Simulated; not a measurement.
## CsH (Pm-3m): r²SCAN against PBEsol

```yaml
crystal:
  lattice:
    - [3.81841, 0.00000, 0.00000]
    - [0.00000, 3.81841, 0.00000]
    - [0.00000, 0.00000, 3.81841]
  atoms:
    - { symbol: Cs, position: [0.00000, 0.00000, 0.00000] }
    - { symbol: H, position: [0.50000, 0.50000, 0.50000] }
```

This cell (27.84 Å³ an atom) was relaxed by PAW under r²SCAN, and each functional gets its own cell relaxed so. Quantity: Kohn-Sham band edges (generalised Kohn-Sham for r²SCAN; the gap between refined extrema, the direct gap on the fine mesh). The structure is a database entry and needn't be the stable phase.

Runs: (1) r²SCAN, all-electron LAPW, scalar-relativistic; k mesh 6×6×6, fixed occupations, basis error target 1 meV/atom. (2) PBEsol, all-electron LAPW, scalar-relativistic; k mesh 6×6×6, fixed occupations, basis error target 1 meV/atom.

Under r²SCAN: gap = 3.18 eV, least direct gap = 3.18 eV, ε∞ without local fields (PAW) = 3.40.

Problem. Which way does PBEsol move the volume, and by how much?

Solution. a = 3.725 Å, 25.84 Å³ an atom: 7.2 % smaller.

Problem. What does PBEsol give for these quantities?

Solution. 

```csv
quantity,r²SCAN,PBEsol,change
gap,3.18 eV,2.54 eV,-20 %
least direct gap,3.18 eV,2.54 eV,-20 %
ε∞ without local fields (PAW),3.40,4.14,+22 %
```

Limits of these numbers: no spin-orbit coupling on heavy atoms; semilocal gaps are low, and light masses and ε∞ follow the gap.

Run times: 6 timed runs behind this (inputs of 2 atoms) took 4 to 22 s of wall time each (median 13 s), on one thread of Intel Xeon 6975P-C (Granite Rapids) or Intel Xeon Platinum 8488C (Sapphire Rapids). For example: PBEsol band structure (2 runs), 14 to 16 s each; r2SCAN band structure (2 runs), 13 to 22 s each. The times give a sense of scale, and aren't a controlled comparison. The hosts were shared, so the times are rough. The program was a development build.
